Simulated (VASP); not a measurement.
Here is a VASP 6.6.1 calculation.

Contents of INCAR:

```
PREC = Accurate
ENCUT = 520
EDIFF = 1E-7
ISMEAR = 0
SIGMA = 0.05
LREAL = F
LASPH = T
NELM = 100
ALGO = Fast
ISIF = 2
LWAVE = F
LCHARG = T
LELF = T
LVHAR = T
NBANDS = 24
```

Contents of KPOINTS:

```
regular mesh
0
Gamma
  6 6 6
```

The input POSCAR:

```
BaO
1.0
    4.7592170000      0.0000000000      0.0000000000
    0.0000000000      4.7592170000      0.1337339977
    0.0000000000      0.1110331317      3.9513570000
Ba O
2 2
Direct
    0.0000000000      0.5000000000      0.2724600000
    0.5000000000      0.0000000000      0.7275400000
    0.5000000000      0.5000000000      0.0000000000
    0.0000000000      0.0000000000      0.0000000000
```

Potentials or basis: VASP PAW LDA potentials, release 64 (Ba_sv, O).

Run with:

```sh
$ cat potpaw_LDA.64/Ba_sv/POTCAR potpaw_LDA.64/O/POTCAR > POTCAR
$ mpirun -np 1 vasp_std > vasp.out
```

(1) Estimate the band gap on the k mesh.

(2) Estimate the largest force.

Answers

(1) 2.57 eV, indirect (least direct gap 2.63 eV).

(2) 0.324 eV/Å.

Caveat: spin-orbit coupling is left out, which moves the levels of the heavy elements.

Time and hardware: the LDA single point behind this (4 atoms in its input) took 2.7 min of wall time on one MPI rank of Intel Xeon Platinum 8488C (Sapphire Rapids). The host was shared with other jobs.
